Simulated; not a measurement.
Crystal: LuN.

```
Lu N
1.0
     0.00000    2.38300    2.38300
     2.38300    0.00000    2.38300
     2.38300    2.38300    0.00000
Lu N
1 1
Direct
  0.00000 0.00000 0.00000
  0.50000 0.50000 0.50000
```

```yaml
Program: an electronic-structure code
Task: relaxation of cell and atoms
Functional: PBE
Dispersion: D4
Potentials_or_basis: built-in PAW
Cutoff: "420 eV (not typed: the program's choice for these potentials)"
k_mesh: 10 × 10 × 10
Occupations: fermi-dirac, width 0.05 eV
Spin: no spin polarisation
```

At the start: volume 13.53 Å³/atom.

Problem. Where does the relaxation end?

Solution. It ends after 7 steps and the volume is 13.19 Å³/atom (-2.5 %); space group Fm-3m (No. 225, to 0.05 Å).

The path:
| step | energy change (eV) | largest force (eV/Å) | volume (Å³) |
| --- | --- | --- | --- |
| 1 | 0.0000 | 0.0000 | 27.06 |
| 2 | -0.0078 | 0.0000 | 25.95 |
| 3 | -0.0109 | 0.0000 | 26.40 |
| 4 | -0.0109 | 0.0000 | 26.39 |
| 5 | -0.0096 | 0.0000 | 26.39 |
| 6 | -0.0096 | 0.0000 | 26.38 |
| 7 | -0.0096 | 0.0000 | 26.38 |

Final structure:
```yaml
crystal:
  lattice:
    - [0.00000, 2.36263, 2.36263]
    - [2.36263, 0.00000, 2.36263]
    - [2.36263, 2.36263, 0.00000]
  atoms:
    - { symbol: Lu, position: [0.00000, 0.00000, 0.00000] }
    - { symbol: N, position: [0.50000, 0.50000, 0.50000] }
```

Caveat: the plane-wave basis is chosen anew once the cell has moved, so the energies of steps on either side of that aren't comparable; the pressure holds a Pulay correction of +0.4 GPa for the finite cutoff; pairwise dispersion overbinds metals, which lowers pressure and volume.

The PBE+D4 cell relaxation behind this (2 atoms in its input) took 9 s of wall time on 2 threads of Arm Neoverse V1, with a peak memory of 0.32 GiB. Command: `dft run input.yaml --threads 2 --pin off --max-ram 5632MiB --backend cpu --events-out ev --progress --plain --runs-dir out`. The host was shared, and the program was a development build.
